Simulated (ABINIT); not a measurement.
# ZrTiN2 (R-3m) in ABINIT: convergence with cutoff

Aim: find how far cutoff must go before the results for ZrTiN2 settle, at PBE. This setting moves, with any that are tied to it; all else stays.

Program: ABINIT 10.8.3 (patched build). These are calculated values, not measurements. Logs are shortened: lines on timing, memory, paths and dates and some standing lists are left out, and cuts for length are marked. The log counts tension as positive stress, the text compression.

## 1. The structure

It takes space group R-3m (No. 166, trigonal). Conventional cell: a = 3.148 Å, b = 3.148 Å, c = 15.354 Å, α = 90.00°, β = 90.00°, γ = 120.00°. Zr (site symmetry -3m) is surrounded by 6 N at 2.28 Å. Ti (site symmetry -3m) is surrounded by 6 N at 2.17 Å. N (site symmetry 3m) has 3 Ti at 2.17 Å and 3 Zr at 2.28 Å as nearest neighbours.

The cell comes from a database or a generator and needn't be the stable form of this composition.

## 2. With cutoff 17 Ha

File run.abi:

```
# Pseudopotentials
pp_dirpath "./"
pseudos "Zr.upf, Ti.upf, N.upf"

# Structure
acell 10.2635635025 10.2635635025 10.2635635025
rprim
     0.2897885182     0.1673094790     0.9423535180
    -0.2897885182     0.1673094790     0.9423535180
     0.0000000000    -0.3346189580     0.9423535180
ntypat 3
znucl 40 22 7
natom 4
typat 1 2 3 3
xred
     0.5000000000     0.5000000000     0.5000000000
     0.0000000000     0.0000000000     0.0000000000
     0.2563260000     0.2563260000     0.2563260000
     0.7436740000     0.7436740000     0.7436740000

# Plane-wave basis
ecut 17.0

# k points
kptopt 1
ngkpt 6 6 6
nshiftk 1
shiftk 0.0 0.0 0.0

# Exchange and correlation
ixc 11

# Bands and occupations
nband 21
occopt 7
tsmear 0.1 eV

# SCF cycle
nstep 100
tolvrs 1.0e-10

# Output
iomode 3
prtwf 0
prtden 0
prteig 0
prtebands 0
enunit 2
```

Potentials or basis: PseudoDojo NC SR PBE v0.5 standard.

Started as:

```
$ abinit run.abi > log 2>&1
```

run.abo:

```text
.Version 10.8.3 of ABINIT
 Symmetries : space group R-3 m (#166); Bravais hR (rhombohedral)
================================================================================
 Values of the parameters that define the memory need of the present run
     intxc =       0    ionmov =       0      iscf =       7    lmnmax =       6
     lnmax =       6     mgfft =      40  mpssoang =       3    mqgrid =    3001
     natom =       4  nloc_mem =       1    nspden =       1   nspinor =       1
    nsppol =       1      nsym =      12    n1xccc =    2501    ntypat =       3
    occopt =       7   xclevel =       2
       mpw =        1011          nfft =       64000          nkpt =          32
================================================================================
================================================================================

--------------------------------------------------------------------------------
------------- Echo of variables that govern the present computation ------------
--------------------------------------------------------------------------------
 -outvars: echo values of preprocessed input variables --------
            acell      1.0263563503E+01  1.0263563503E+01  1.0263563503E+01 Bohr
              amu      9.12240000E+01  4.78800000E+01  1.40067400E+01
             ecut      1.70000000E+01 Hartree
           enunit           2
              ixc          11
         kptrlatt        6    0    0      0    6    0      0    0    6
          kptrlen      3.56911543E+01
            natom           4
            nband          21
            ngfft          40      40      40
             nkpt          32
            nstep         100
             nsym          12
           ntypat           3
           occopt           7
           prtden           0
        prtebands           0
           prteig           0
            prtwf           0
            rprim      2.8978851820E-01  1.6730947900E-01  9.4235351800E-01
                      -2.8978851820E-01  1.6730947900E-01  9.4235351800E-01
                       0.0000000000E+00 -3.3461895800E-01  9.4235351800E-01
          spgroup         166
           tolvrs      1.00000000E-10
           tsmear      3.67493222E-03 Hartree
            typat      1  2  3  3
           xangst      5.7238403126E-17  3.3230270337E-17  7.6772277008E+00
                       0.0000000000E+00  0.0000000000E+00  0.0000000000E+00
                       3.5729437852E-18  8.8097392051E-17  3.9357461353E+00
                      -5.0850129846E-18  1.0476916009E-16  1.1418709266E+01
            xcart      1.0816490579E-16  6.2796110026E-17  1.4507857761E+01
                       0.0000000000E+00  0.0000000000E+00  0.0000000000E+00
                       6.7518852173E-18  1.6647994338E-16  7.4374822967E+00
                      -9.6092818876E-18  1.9798501902E-16  2.1578233225E+01
             xred      5.0000000000E-01  5.0000000000E-01  5.0000000000E-01
                       0.0000000000E+00  0.0000000000E+00  0.0000000000E+00
                       2.5632600000E-01  2.5632600000E-01  2.5632600000E-01
                       7.4367400000E-01  7.4367400000E-01  7.4367400000E-01
            znucl       40.00000   22.00000    7.00000

[... 141 lines left out ...]
    1     -0.00000000000000    -0.00000000000000    -0.00000000000000
    2     -0.00000000000000    -0.00000000000000    -0.00000000000000
    3     -0.00000000000000     0.00000000000000     0.00481781952007
    4      0.00000000000000    -0.00000000000000    -0.00481781952007
 frms,max,avg= 1.9668666E-03 4.8178195E-03   0.000E+00  0.000E+00  0.000E+00 h/b

 cartesian forces (eV/Angstrom) at end:
    1     -0.00000000000000    -0.00000000000000    -0.00000000000000
    2     -0.00000000000000    -0.00000000000000    -0.00000000000000
    3     -0.00000000000000     0.00000000000000     0.24774224061776
    4      0.00000000000000    -0.00000000000000    -0.24774224061776
 frms,max,avg= 1.0114035E-01 2.4774224E-01   0.000E+00  0.000E+00  0.000E+00 e/A
 length scales= 10.263563502500 10.263563502500 10.263563502500 bohr
              =  5.431243904494  5.431243904494  5.431243904494 angstroms
 Fermi (or HOMO) energy (hartree) =   0.50359   Average Vxc (hartree)=  -0.47378
 Eigenvalues (hartree) for nkpt=  32  k points:
 kpt#   1, nband= 21, wtk=  0.00463, kpt=  0.0000  0.0000  0.0000 (reduced coord)
  -1.70019   -1.31969   -0.84705   -0.84182   -0.84182   -0.52275   -0.49806   -0.49806
  -0.12958   -0.04379    0.20633    0.28966    0.28966    0.40372    0.40372    0.41071
   0.47764    0.47764    0.47794    0.53838    0.53838
      occupation numbers for kpt#   1
   2.00000    2.00000    2.00000    2.00000    2.00000    2.00000    2.00000    2.00000
   2.00000    2.00000    2.00000    2.00000    2.00000    2.00000    2.00000    2.00000
   2.00000    2.00000    2.00000    0.00000    0.00000
 prteigrs : prtvol=0 or 1, do not print more k-points.

 Fermi (or HOMO) energy (eV) =  13.70330   Average Vxc (eV)= -12.89209
 Eigenvalues (   eV  ) for nkpt=  32  k points:
 kpt#   1, nband= 21, wtk=  0.00463, kpt=  0.0000  0.0000  0.0000 (reduced coord)
 -46.26443  -35.91068  -23.04953  -22.90696  -22.90696  -14.22489  -13.55303  -13.55303
  -3.52614   -1.19166    5.61457    7.88194    7.88194   10.98565   10.98565   11.17601
  12.99732   12.99732   13.00530   14.65005   14.65005
 prteigrs : prtvol=0 or 1, do not print more k-points.

--- !EnergyTerms
iteration_state     : {dtset: 1, }
comment             : Components of total free energy in Hartree
kinetic             :  5.01359427282944E+01
hartree             :  1.79491270312444E+01
xc                  : -2.48069512786483E+01
Ewald energy        : -1.07685357850806E+02
psp_core            :  5.03592864161666E+00
local_psp           : -7.62378171931562E+01
non_local_psp       :  5.06844971597961E+00
internal            : -1.30540678205476E+02
'-kT*entropy'       : -3.00975807658692E-04
total_energy        : -1.30540979181283E+02
total_energy_eV     : -3.55220100543047E+03
band_energy         : -9.93239165556125E+00
...

 Cartesian components of stress tensor (hartree/bohr^3)
  sigma(1 1)=  4.22502420E-03  sigma(3 2)=  0.00000000E+00
  sigma(2 2)=  4.22502420E-03  sigma(3 1)=  0.00000000E+00
  sigma(3 3)=  4.12864132E-03  sigma(2 1)=  0.00000000E+00

-Cartesian components of stress tensor (GPa)         [Pressure= -1.2336E+02 GPa]
- sigma(1 1)=  1.24304504E+02  sigma(3 2)=  0.00000000E+00
- sigma(2 2)=  1.24304503E+02  sigma(3 1)=  0.00000000E+00
- sigma(3 3)=  1.21468821E+02  sigma(2 1)=  0.00000000E+00

== END DATASET(S) ==============================================================
================================================================================

 -outvars: echo values of variables after computation  --------
            acell      1.0263563503E+01  1.0263563503E+01  1.0263563503E+01 Bohr
           etotal     -1.3054097918E+02
            fcart     -0.0000000000E+00 -0.0000000000E+00 -0.0000000000E+00
                      -0.0000000000E+00 -0.0000000000E+00 -0.0000000000E+00
                      -2.3820728232E-18  1.7499719793E-18  4.8178195201E-03
                       2.3820728232E-18 -1.7499719793E-18 -4.8178195201E-03
            rprim      2.8978851820E-01  1.6730947900E-01  9.4235351800E-01
                      -2.8978851820E-01  1.6730947900E-01  9.4235351800E-01
                       0.0000000000E+00 -3.3461895800E-01  9.4235351800E-01
           strten      4.2250241989E-03  4.2250241965E-03  4.1286413205E-03
                       0.0000000000E+00  0.0000000000E+00  0.0000000000E+00
           xangst      5.7238403126E-17  3.3230270337E-17  7.6772277008E+00
                       0.0000000000E+00  0.0000000000E+00  0.0000000000E+00
                       3.5729437852E-18  8.8097392051E-17  3.9357461353E+00
                      -5.0850129846E-18  1.0476916009E-16  1.1418709266E+01
             xred      5.0000000000E-01  5.0000000000E-01  5.0000000000E-01
                       0.0000000000E+00  0.0000000000E+00  0.0000000000E+00
                       2.5632600000E-01  2.5632600000E-01  2.5632600000E-01
                       7.4367400000E-01  7.4367400000E-01  7.4367400000E-01
 Calculation completed.
```

It took 55 s on 1 thread of Arm Neoverse V2, shared host; peak memory 0.08 GiB.

What came out:

```
Free energy                                           : -3552.2010 eV
Pressure                                              : -123.4 GPa
Largest force                                         : 0.248 eV/Å
Band gap on the k mesh                                : none (metal or under the smearing width)
Valence electrons inside the program's atomic spheres : Zr 8.44; Ti 9.34; N 5.17
```

## 3. With cutoff 21 Ha

Edit run.abi of step 2 so:

```diff
@@ -21,3 +21,3 @@
 # Plane-wave basis
-ecut 17.0
+ecut 21.0
```

Potentials or basis: PseudoDojo NC SR PBE v0.5 standard.

Started as:

```
$ abinit run.abi > log 2>&1
```

Run time: 85 s. Hardware: 1 thread of Arm Neoverse V2, shared host; peak memory 0.09 GiB.

The run converged. Its results:

```yaml
Free_energy: -3559.9022 eV
Pressure: -61.3 GPa
Largest_force: 0.074 eV/Å
Band_gap_on_the_k_mesh: none (metal or under the smearing width)
Valence_electrons_inside_the_program's_atomic_spheres: Zr 8.44; Ti 9.45; N 5.20
```

## 4. With cutoff 25 Ha

Edit run.abi of step 3 so:

```diff
@@ -21,3 +21,3 @@
 # Plane-wave basis
-ecut 21.0
+ecut 25.0
```

Started as:

```
$ abinit run.abi > log 2>&1
```

Wall time 2.1 min (1 thread of Arm Neoverse V2, shared host); peak memory 0.1 GiB.

It converged, with:

```
Free energy                                           : -3562.7330 eV
Pressure                                              : -27.7 GPa
Largest force                                         : 0.054 eV/Å
Band gap on the k mesh                                : none (metal or under the smearing width)
Valence electrons inside the program's atomic spheres : Zr 8.41; Ti 9.47; N 5.19
```

## 5. With cutoff 29.5 Ha

Edit run.abi of step 4 so:

```diff
@@ -21,3 +21,3 @@
 # Plane-wave basis
-ecut 25.0
+ecut 29.5
```

Started as:

```
$ abinit run.abi > log 2>&1
```

It took 2.8 min on 1 thread of Arm Neoverse V2, shared host; peak memory 0.12 GiB.

It converged, with:

| Item | Value |
| --- | --- |
| Free energy | -3563.7391 eV |
| Pressure | -10.1 GPa |
| Largest force | 0.251 eV/Å |
| Band gap on the k mesh | none (metal or under the smearing width) |
| Valence electrons inside the program's atomic spheres | Zr 8.42; Ti 9.49; N 5.19 |

## 6. With cutoff 35.5 Ha

Edit run.abi of step 5 so:

```diff
@@ -21,3 +21,3 @@
 # Plane-wave basis
-ecut 29.5
+ecut 35.5
```

Potentials or basis: PseudoDojo NC SR PBE v0.5 standard.

Started as:

```
$ abinit run.abi > log 2>&1
```

It took 4.6 min on 1 thread of Arm Neoverse V2, shared host; peak memory 0.15 GiB.

Results (log left out):

```
Free energy                                           : -3563.9842 eV
Pressure                                              : -3.6 GPa
Largest force                                         : 0.237 eV/Å
Band gap on the k mesh                                : none (metal or under the smearing width)
Valence electrons inside the program's atomic spheres : Zr 8.43; Ti 9.50; N 5.19
```

## 7. With cutoff 42 Ha

Edit run.abi of step 6 so:

```diff
@@ -21,3 +21,3 @@
 # Plane-wave basis
-ecut 35.5
+ecut 42.0
```

Started as:

```
$ abinit run.abi > log 2>&1
```

Wall time 5.9 min (1 thread of Arm Neoverse V2, shared host); peak memory 0.16 GiB.

Results (log left out):

```yaml
Free_energy: -3564.0005 eV
Pressure: -2.8 GPa
Largest_force: 0.240 eV/Å
Band_gap_on_the_k_mesh: none (metal or under the smearing width)
Valence_electrons_inside_the_program's_atomic_spheres: Zr 8.43; Ti 9.50; N 5.19
```

## 8. With cutoff 48.5 Ha

Edit run.abi of step 7 so:

```diff
@@ -21,3 +21,3 @@
 # Plane-wave basis
-ecut 42.0
+ecut 48.5
```

Started as:

```
$ abinit run.abi > log 2>&1
```

Run time: 11 min. Hardware: 1 thread of Arm Neoverse V2, shared host; peak memory 0.22 GiB.

It converged, with:

```
Free energy                                           : -3564.0011 eV
Pressure                                              : -2.8 GPa
Largest force                                         : 0.239 eV/Å
Band gap on the k mesh                                : none (metal or under the smearing width)
Valence electrons inside the program's atomic spheres : Zr 8.42; Ti 9.50; N 5.19
```

## 9. With cutoff 56.5 Ha

Edit run.abi of step 8 so:

```diff
@@ -21,3 +21,3 @@
 # Plane-wave basis
-ecut 48.5
+ecut 56.5
```

Potentials or basis: PseudoDojo NC SR PBE v0.5 standard.

Started as:

```
$ abinit run.abi > log 2>&1
```

Wall time 9.1 min (1 thread of Arm Neoverse V2, shared host); peak memory 0.23 GiB.

Results (log left out):

* Free energy: -3564.0019 eV
* Pressure: -2.8 GPa
* Largest force: 0.239 eV/Å
* Band gap on the k mesh: none (metal or under the smearing width)
* Valence electrons inside the program's atomic spheres: Zr 8.42; Ti 9.50; N 5.19

## 10. With cutoff 67 Ha

Edit run.abi of step 9 so:

```diff
@@ -21,3 +21,3 @@
 # Plane-wave basis
-ecut 56.5
+ecut 67.0
```

Started as:

```
$ abinit run.abi > log 2>&1
```

Run time: 11 min. Hardware: 1 thread of Arm Neoverse V2, shared host; peak memory 0.3 GiB.

The run converged. Its results:

* Free energy: -3564.0024 eV
* Pressure: -2.8 GPa
* Largest force: 0.239 eV/Å
* Band gap on the k mesh: none (metal or under the smearing width)
* Valence electrons inside the program's atomic spheres: Zr 8.42; Ti 9.50; N 5.18

## 11. The series at a glance

```csv
cutoff,"energy less the tightest run, at zero smearing (meV/atom)",pressure (GPa),largest force (eV/Å),SCF cycles,CPU time (s),peak memory (GiB)
17 Ha,2950.49,-123.36,0.248,17,55,0.08
21 Ha,1025.17,-61.34,0.074,17,85,0.09
25 Ha,317.35,-27.66,0.054,22,130,0.1
29.5 Ha,65.83,-10.13,0.251,19,170,0.12
35.5 Ha,4.53,-3.60,0.237,24,280,0.15
42 Ha,0.46,-2.83,0.240,29,360,0.16
48.5 Ha,0.31,-2.83,0.239,33,670,0.22
56.5 Ha,0.12,-2.82,0.239,24,540,0.23
67 Ha,0.00,-2.82,0.239,23,660,0.3
```

Against the tightest run, the energy stays within 1 meV/atom from 42 Ha on; the pressure stays within 0.1 GPa from 42 Ha on; the largest force stays within 0.005 eV/Å from 35.5 Ha on. The tightest run that finished is the yardstick and may itself not be fully converged.

Caveats: all runs use coarse meshes.
